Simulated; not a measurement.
## Polymorphs of Li3Ga2

Method: DFT PBE, scalar-relativistic, plane waves, PAW. All cells share a 420 eV cutoff and Γ-centred k meshes spaced at most about 0.3 Å⁻¹ (about 0.25 or finer for metals, 2π included). No spin polarisation.

Formation energies are uncorrected and refer to the elements' standard structures at the same level.

All energies are static (0 K, no zero-point motion). Only the structures computed here compete, so a lower one can exist.

Invented guesses and database cells were relaxed alike, and ends that match in structure were merged. ΔE counts from the first row. Coordination counts all near atoms (those within 1.25 times the shortest distance at each site; a plus sign parts nearer from farther groups; a slash parts the counts of unlike sites). The ends were matched against large subsets of the Crystallography Open Database and the Materials Project, so a missing match doesn't prove that a structure is unreported.

```
#                       reached from  type and space group  atoms  Å³/atom       coordination  ΔE (meV/atom)  gap on mesh (eV)  in databases
1         a cell as deposited in COD        R-3m (No. 166)      5     15.2     Li 8+6, Ga 8+6              0              0.00           COD
2    A-type sesquioxide type (P-3m1)       P-3m1 (No. 164)      5     17.9  Li 8+3/6+6, Ga 11             95              0.00      no match
3  close-packed layers stacked ABACB        P3m1 (No. 156)      5     18.4       Li 12, Ga 12            233              0.00      no match
```

The lowest: Space group R-3m (No. 166), trigonal, a = 4.372 Å, c = 13.813 Å. Around Li on a site of symmetry 3m lie 4 Li at 2.66–2.71 Å, 4 Ga at 2.67–2.80 Å, 3 Ga at 3.10 Å and 3 Li at 3.19 Å; Li on a site of symmetry -3m has 6 Li at 2.71 Å, 2 Ga at 2.77 Å and 6 Ga at 3.12 Å; around Ga lie 5 Li at 2.67–2.80 Å, 3 Ga at 2.69 Å and 6 Li at 3.10–3.12 Å. Its energy over the elements is −0.33 eV/atom. It is a structure that the Crystallography Open Database (COD) lists.

```cif
data_structure
_symmetry_space_group_name_H-M 'R-3m:H'
_symmetry_Int_Tables_number 166
_cell_length_a 4.3723
_cell_length_b 4.3723
_cell_length_c 13.8126
_cell_angle_alpha 90.000
_cell_angle_beta 90.000
_cell_angle_gamma 120.000
_cell_volume 228.68
loop_
_atom_site_label
_atom_site_type_symbol
_atom_site_symmetry_multiplicity
_atom_site_Wyckoff_symbol
_atom_site_fract_x
_atom_site_fract_y
_atom_site_fract_z
_atom_site_occupancy
Li1 Li 6 c 0.33333 0.66667 0.26294 1
Li2 Li 3 a 0.00000 0.00000 0.00000 1
Ga1 Ga 6 c 0.00000 0.00000 0.20070 1
```

The second: Space group P-3m1 (No. 164), trigonal, a = 4.341 Å, c = 5.500 Å. Around Li on a site of symmetry -3m lie 6 Ga at 2.59 Å and 6 Li at 3.21 Å; around Li on a site of symmetry 3m lie 1 Ga at 2.67 Å, 4 Ga at 2.83–2.85 Å, 3 Li at 2.91 Å and 3 Li at 3.21 Å; Ga is surrounded by 4 Li at 2.59–2.67 Å, 3 Ga at 2.83 Å and 4 Li at 2.83–2.85 Å. Counting all near atoms, the first has Li 8+6, Ga 8+6 and the second has Li 8+3/6+6, Ga 11. Cells relaxed within their symmetry can be saddle points. Some types were kept out of the candidates beforehand, so the set may lack a known form.
